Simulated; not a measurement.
## SiO2 (I-42d), random displacements

Level of theory: DFT r2SCAN, scalar-relativistic, plane waves, PAW. Cutoff 500 eV, Γ-centred 8×8×8 k-points, Gaussian smearing of 0.05 eV. No spin polarisation. Energies are free energies at this smearing, counted from the undisturbed cell; pressure is positive in compression.

The undisturbed cell (as given, not relaxed at this level; this form isn't the usual structure):

```xyz
6
Lattice="-2.3740 2.3740 3.7440 2.3740 -2.3740 3.7440 2.3740 2.3740 -3.7440" Properties=species:S:1:pos:R:3 pbc="T T T"
Si    0.0000    0.0000    0.0000
Si    0.0000    2.3740    1.8720
O     1.1870    2.9599    2.8080
O     0.5858    1.1870    0.9360
O    -1.1870    1.7882    2.8080
O    -0.5858    3.5611    0.9360
```

The atoms are displaced (Å, in the unstrained cell):

```
atom ux uy uz
 Si1  -0.164  -0.242   0.242
 Si2   0.405   0.294  -0.149
  O3   0.493  -0.101   0.022
  O4   0.027   0.242  -0.043
  O5  -0.453  -0.049  -0.221
  O6  -0.307  -0.144   0.150
```

The cell is not strained.

Q: What are the energy change, the stress and the forces?

A: ΔE = 1766.8 meV/atom; stress (xx, yy, zz, yz, xz, xy; compression positive) (8.89, 19.84, 9.30, -15.39, 6.44, -26.62) GPa; gap on the mesh 0.18 eV.
| atom | Fx (eV/Å) | Fy | Fz |
| --- | --- | --- | --- |
| Si1 | 7.19 | 2.05 | 0.26 |
| Si2 | -0.52 | -1.56 | 4.60 |
| O3 | -12.75 | 8.12 | -7.81 |
| O4 | 0.31 | -5.72 | -1.71 |
| O5 | 6.23 | -4.14 | 3.71 |
| O6 | -0.46 | 1.25 | 0.94 |

Cost: 1 run of about 0.64 core-minutes, on AMD EPYC 9R45 (Zen 5) (shared hosts).